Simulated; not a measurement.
Runs of the program on Mo2C. The structure is trigonal, space group P-3m1 (No. 164). The conventional cell has a = 3.056 Å, b = 3.056 Å, c = 4.639 Å, α = 90.00°, β = 90.00°, γ = 120.00°. Around Mo (site symmetry 3m) lie 3 C at 2.11 Å. C (site symmetry -3m) has 6 Mo at 2.11 Å as nearest neighbours. The cell comes from a database or a generator and needn't be the stable form of this composition.

```csv
level,spin,U,hubbard projectors,double counting,gap on the mesh (eV),pressure (GPa),largest force (eV/Å)
PBEsol,"SOC, no magnetisation",-,-,-,none,-5.8,0.13
PBEsol+U,off,Mo d U = 3 eV,ortho-atomic (the default),fll (the default),none,-5.9,0.11
PBEsol+U,off,Mo d U = 8 eV,ortho-atomic (the default),fll (the default),none,(a),0.29
PBEsol+U,off,Mo d U = 2 eV,ortho-atomic (the default),fll (the default),none,-5.9,0.11
PBEsol+U,off,Mo d U = 1 eV,ortho-atomic (the default),fll (the default),none,-5.9,0.12
PBEsol+U,off,Mo d U = 5 eV,ortho-atomic (the default),fll (the default),none,-5.7,0.11
PBEsol+U,off,Mo d U = 6 eV,ortho-atomic (the default),fll (the default),none,(b),0.12
PBEsol,off,-,-,-,none,-5.8,0.12
PBEsol+U,off,Mo d U = 4 eV,ortho-atomic (the default),fll (the default),none,-5.8,0.10
```

Alike in all rows: task band structure; potentials or basis built-in PAW; cell as given; k mesh 10 × 10 × 6; cutoff (eV) 420; smearing fermi-dirac 0.05 eV.

**Question.** Fill in the values left out.

**Answer.** (a) -1.4; (b) -5.4.

Caveats: the PAW data sets come from PBE, with cores solved anew for the run's functional, which leaves a small shift of forces and pressure; U without spin polarisation on a metal has little footing (some runs); the U is typed as a test and isn't derived for this compound (some runs).

A k mesh can miss the band edges, and rows without SOC leave out spin-orbit coupling on Mo.

A gap of «none» marks a metal or a gap under the smearing width.

Wall-clock times with 3 atoms in the input: PBEsol band structure, 5.6 s; PBEsol+U band structure (7 runs), 7 to 9.7 s each; PBEsol band structure with spin-orbit coupling, 33 s. They ran on 2 threads of AMD EPYC (Zen 3). Launch command: `dft run input.yaml --threads 2 --pin off --max-ram 5632MiB --backend cpu --events-out ev --progress --plain --runs-dir out`. The times give a sense of scale, and aren't a controlled comparison. The hosts were shared, and the program was a development build.
